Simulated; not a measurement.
KFeF3:

```xyz
5
Lattice="4.1198 0.0000 0.0000 0.0000 4.1198 0.0000 0.0000 0.0000 4.1198" Properties=species:S:1:pos:R:3 pbc="T T T"
Fe    0.0000    0.0000    0.0000
K     2.0599    2.0599    2.0599
F     0.0000    0.0000    2.0599
F     0.0000    2.0599    0.0000
F     2.0599    0.0000    0.0000
```

| Property | Result |
| --- | --- |
| Program | unnamed code |
| Task | relaxation of cell and atoms |
| Functional | RPBE |
| Dispersion | D4 |
| Potentials or basis | built-in PAW |
| Cutoff | 420 eV (not typed: the program's choice for these potentials) |
| k mesh | 5 × 5 × 5 |
| Occupations | fermi-dirac, width 0.05 eV |
| Spin | collinear spin, ferromagnetic start |
| Starting moments | [3.0, 0.0, 0.0, 0.0, 0.0] μB |

At the start: volume 13.98 Å³/atom.

Question: Where does the relaxation end?

Answer: It ends after 9 steps and the volume is 14.83 Å³/atom (+6.0 %); space group Pm-3m (No. 221, to 0.05 Å); moment 4.00 μB per cell.

The path:
```tsv
step	energy change (eV)	largest force (eV/Å)	volume (Å³)
1	0.0000	0.0000	69.92
2	-0.0337	0.0000	72.26
3	-0.0364	0.0000	73.59
4	-0.0362	0.0000	73.67
5	-0.0510	0.0000	73.67
6	-0.0505	0.0000	74.07
7	-0.0515	0.0000	74.07
8	-0.0513	0.0000	74.13
9	-0.0513	0.0000	74.13
```

Final structure:
```yaml
crystal:
  lattice:
    - [4.20083, 0.00000, 0.00000]
    - [0.00000, 4.20083, 0.00000]
    - [0.00000, 0.00000, 4.20083]
  atoms:
    - { symbol: Fe, position: [0.00000, 0.00000, 0.00000] }
    - { symbol: K, position: [0.50000, 0.50000, 0.50000] }
    - { symbol: F, position: [0.00000, 0.00000, 0.50000] }
    - { symbol: F, position: [0.00000, 0.50000, 0.00000] }
    - { symbol: F, position: [0.50000, 0.00000, 0.00000] }
```

Caveat: the plane-wave basis is chosen anew once the cell has moved, so the energies of steps on either side of that aren't comparable; the pressure holds a Pulay correction of +0.4 GPa for the finite cutoff; a cell with one magnetic atom can't hold antiferromagnetic order, which such compounds often take; pairwise dispersion overbinds metals, which lowers pressure and volume; the PAW data sets come from PBE, with cores solved anew for the run's functional, which leaves a small shift of forces and pressure.

Time and hardware: the RPBE+D4 cell relaxation behind this (5 atoms in its input) took 19 s on 2 threads of Arm Neoverse V2, with a peak memory of 0.35 GiB. The command was `dft run input.yaml --threads 2 --pin off --max-ram 5632MiB --backend cpu --events-out ev --progress --plain --runs-dir out`. The host was shared with other jobs. The program was a development build.
